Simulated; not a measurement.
## WS2: pressure as volume per atom varies

Results calculated with an electronic-structure code, not measured. Periodic Kohn-Sham DFT of a crystal at fixed atoms; pressure and stress are positive in compression; the energy is the free energy less that of spherical unpolarised free atoms; site moments are those in the method's own spheres, positive along +z.

Cell of the first row (space group R3m, No. 160):
```
WS2
1.0
      1.5468     0.8930     6.0375
     -1.5468     0.8930     6.0375
      0.0000    -1.7861     6.0375
W S
1 2
Direct
  0.00000 0.00000 0.00000
  0.75030 0.75030 0.75030
  0.58100 0.58100 0.58100
```

Settings of every row: method frozen-core PAW; functional PBE; relativity scalar; k mesh 13x13x13; filling fermi-dirac; smearing width 0.08 eV; wave cutoff 420 eV; paw set soft_2.

Atom start moment: 0 on all atoms.

Limits: a layered crystal: even scaling strains the bonds within the layers, so this curve is stiffer than the crystal under pressure; no spin-orbit coupling on heavy atoms.

```
row  volume per atom (Å³)  pressure (GPa)
  1                16.679          16.997
  2                17.034          12.417
  3                17.389           8.295
  4                17.566               ?
  5                17.744           4.585
  6                17.921           2.871
  7                18.099           1.244
  8                18.454          -1.763
  9                18.809          -4.471
```

Question: what pressure should row 4 give?

Worked fit of pressure. Take u = (V_r/V)^(2/3) − 1 with V_r = 17.832 Å³ an atom, which is twice the finite (Eulerian) strain; such expansions in the strain, on which the Birch-Murnaghan equation of state is built, carry the rest volume and the bulk modulus. The shown rows have u = 0.04557, 0.03099, 0.01691, 0.0033, -0.00331, -0.00986, -0.0226, -0.03494. Least squares give pressure = 3.7228 + 258.38 × u + 700.41 × u² + 480 × u³ GPa; a parabola predicts inner rows, each left out in turn, worse (root mean square 0.0081 against 0.0029 GPa). The rows lie off it by 0.000, 0.000, 0.000, 0.002, -0.004, 0.001, 0.001, -0.001. The pressure vanishes at u = -0.0150, or V = 18.24 Å³ an atom, and there the bulk modulus at fixed shape and fractions is B = −V dP/dV = (2/3)(1 + u) dP/du = 156 GPa. Letting shape and atoms relax would as a rule lower it, by much in layered, chain or molecular crystals. The withheld row has u = 0.01007, so the fit gives 3.7228 + 258.38 × (0.01007) + 700.41 × (0.01007)² + 480 × (0.01007)³ = 6.396 GPa.

The calculation gave 6.391 GPa. The fit lies 0.005 GPa (0.023 % of the column's range) above it; its largest miss of a shown row is 0.004 GPa.

Time and hardware: 9 timed runs behind this (inputs of 3 atoms) took 10 to 52 s of wall time each (median 22 s), on one thread of various Arm Neoverse and Intel Xeon processors. Launch command: `dft run input.yaml --threads 1 --pin off --max-ram 4096MiB --backend cpu --events-out ev --progress --plain --runs-dir out`. The hosts were shared, and the program was a development build.
